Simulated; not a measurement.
**How much do the gradients of SeO₂ depend on the method?**

Cell: a Materials Project structure (computed, not necessarily an observed phase), atoms as given.

Space group P4_2/mbc (No. 135); a = 8.3719, c = 5.0826 Å.

```csv
site,Wyckoff,site symmetry,x,y,z
Se,8h,m..,0.2926,0.3646,0.5000
O9,8h,m..,0.3262,0.5572,0.5000
O17,8g,..2,0.1391,0.3609,0.2500
```

One atom of each set is listed.

First run. Computed with an electronic-structure code: DFT, PBE, plane waves and PAW, scalar-relativistic, 420 eV cutoff, Γ-centred 3×3×5 k-points, Fermi–Dirac smearing 0.02 eV.

```tsv
site	V_zz (10²¹ V/m²)	η
Se	-36.8	0.23
O9	13.22	0.30
O17	14.20	0.96
```

Second run. The same atoms and settings, except that the functional is r2SCAN and the cutoff is 500 eV.

Problem. What does the second run give?

Solution. 

| site | V_zz | η | change of V_zz |
| --- | --- | --- | --- |
| Se | -39.3 | 0.23 | -2.50 |
| O9 | 13.96 | 0.29 | +0.74 |
| O17 | 14.82 | 0.98 | +0.62 |

The largest change of V_zz is on Se, from -36.8 to -39.3. In per cent, |V_zz| changes by +7 on Se, +4 to +6 on O (all sites that start above 0.5).

For the first run: At this cell the principal stresses reach 5 GPa in size with PBE, which can matter for small gradients. The largest force is 0.6 eV/Å, so the atoms aren't at the calculated equilibrium and relaxing them would move these values.
For the second run: The largest force is 0.3 eV/Å, so the atoms aren't at the calculated equilibrium and relaxing them would move these values.

Timing: of two timed runs behind this (inputs of 24 atoms), the shorter needed 52 s of wall time and the longer 1.7 min, on one thread of Arm Neoverse V1. Launch command: `dft run input.yaml --threads 1 --pin off --max-ram 2560MiB --backend cpu --events-out ev --progress --plain --runs-dir out`. The hosts were shared, so the times are rough. The program was a development build.
